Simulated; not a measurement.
A plane-wave DFT run (scalar-relativistic PAW potentials unless the input names others): input and command.

```yaml
crystal:
  lattice:
    - [1.3145004514, -2.2767815684, 0.0]
    - [0.0, 0.0, -2.4937990725]
    - [7.8870027083, 4.5535631368, -0.2493799072]
  atoms:
    - { symbol: Si, position: [0.0, -0.0875, 0.875] }
    - { symbol: Si, position: [0.5, -0.0125, 0.125] }
    - { symbol: Si, position: [0.0, -0.0375, 0.375] }
    - { symbol: Si, position: [0.5, -0.0625, 0.625] }
basis:
  ecutwfc: 500
kpoints:
  mp_grid: { grid: [22, 23, 7] }
hamiltonian:
  xc: r2scan
  pseudopotentials: { kind: nc }
scf:
  occupations: { method: gaussian, width: 0.15 }
  max_iter: 75
output:
  forces: true
  eigenvalues: true
  stress: true
magnetization:
  spin_polarized: true
  spin_orbit: true
```

```bash
dft run input.yaml --threads 2 --pin off --max-ram 5120MiB --backend cpu --events-out ev --progress --plain --runs-dir out
```

What will the program do with this input?

The program refuses it, because of spin-orbit coupling on scalar files and without noncollinear: true (magnetization: not typed → {"spin_polarized": true, "spin_orbit": true}; hamiltonian.pseudopotentials: not typed → {"kind": "nc"}). Without those keys it is accepted.

Abridged log:
```
Error: 2 input errors — fix all and re-run
  1. inconsistent input (magnetization.spin_orbit, magnetization.noncollinear): true requires noncollinear: true — spin–orbit coupling acts on 2-spinor wavefunctions; set both flags
  2. inconsistent input (magnetization.spin_orbit, hamiltonian.pseudopotentials.kind): true requires a fully-relativistic hamiltonian.pseudopotentials.kind (nc_fr or paw_fr), or kind: all_electron without datasets and paw, which then solves Dirac's equation on LAPW. paw_fr resolves this project's PAW files (source: dft) by j as it reads them
```